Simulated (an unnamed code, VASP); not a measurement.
# Two plane-wave programs on RbCl

Contents of INCAR:

```
PREC = Accurate ; ENCUT = 600
EDIFF = 1E-6 ; ISMEAR = -1
SIGMA = 0.05 ; LREAL = F
LASPH = T ; NELM = 100
ALGO = Normal ; ISIF = 3
LWAVE = F ; LCHARG = F
GGA = PE ; IVDW = 13
IBRION = 2 ; NSW = 40
EDIFFG = -0.01
```

KPOINTS

```
regular mesh
0
Gamma
  7 7 7
```

Contents of POSCAR:

```
RbCl
1.0
    3.9359705100      0.0000000000      0.0000000000
    0.0000000000      3.9359705100      0.0000000000
    0.0000000000      0.0000000000      3.9359705100
Rb Cl
1 1
Direct
    0.0000000000      0.0000000000      0.0000000000
    0.5000000000      0.5000000000      0.5000000000
```

Contents of input.yaml:

```yaml
crystal:
  lattice:
    - [3.93597051, 0.0, 0.0]
    - [0.0, 3.93597051, 0.0]
    - [0.0, 0.0, 3.93597051]
  atoms:
    - { symbol: Rb, position: [0.0, 0.0, 0.0] }
    - { symbol: Cl, position: [0.5, 0.5, 0.5] }
hamiltonian:
  xc: pbe
  pseudopotentials: { kind: paw }
  dispersion: d4
kpoints:
  mp_grid: { grid: [7, 7, 7] }
scf:
  occupations: { method: fermi_dirac, width: 0.05 }
output:
  forces: true
  stress: true
  eigenvalues: true
  write_density: true
  write_potential: true
  elf: true
  volumetric_format: npy
relax:
  f_tol: 0.01
  max_steps: 40
  cell: { stress_tol: 0.05 }
```

Measurements of this composition are mostly on another form, of space group No. 225.

Alike in both runs: task relaxation of cell and atoms; functional PBE; dispersion D4; k mesh 7 × 7 × 7; occupations fermi-dirac, width 0.05 eV; no spin polarisation.

|  | VASP | unnamed code |
| --- | --- | --- |
| version | VASP 6.6.1 | unnamed code |
| potentials or method | VASP PAW PBE potentials, release 64 (Rb_sv, Cl) | unnamed-code PAW |
| plane-wave cutoff (eV) | 600 | 420 |
| valence electrons in the cell | 16 | 16 |

VASP gave:

- gap on the k mesh at the Fermi level, each at its own relaxed structure (eV): 4.91
- relaxed volume (Å³/atom): 31.00
- relaxed cell length with the largest relative difference (Å): 3.958

What did the unnamed code give for the same quantities?

gap on the k mesh at the Fermi level, each at its own relaxed structure (eV): 4.93; relaxed volume (Å³/atom): 30.92; relaxed cell length with the largest relative difference (Å): 3.954.

Caveats: an odd mesh through Γ misses points on the zone boundary, where band edges often lie (VASP); odd divisions of the mesh miss points on the zone boundary, where band edges often lie, so the gap on the mesh can be too wide (unnamed code); the plane-wave basis is chosen anew once the cell has moved, so the energies of steps on either side of that aren't comparable (unnamed code). Expect the measured gap to be larger: semilocal functionals such as PBE lack the derivative discontinuity.

How long it took:

- unnamed code: 3 s of wall time on 2 threads of an Arm Neoverse V1, started by `dft run input.yaml --threads 2 --pin off --max-ram 5632MiB --backend cpu --events-out ev --progress --plain --runs-dir out`.

Each run was timed once on a shared host, so it is rough. The unnamed code's time covers its whole relaxation, of 4 steps. The unnamed code was a development build. These times show the scale of the cost.
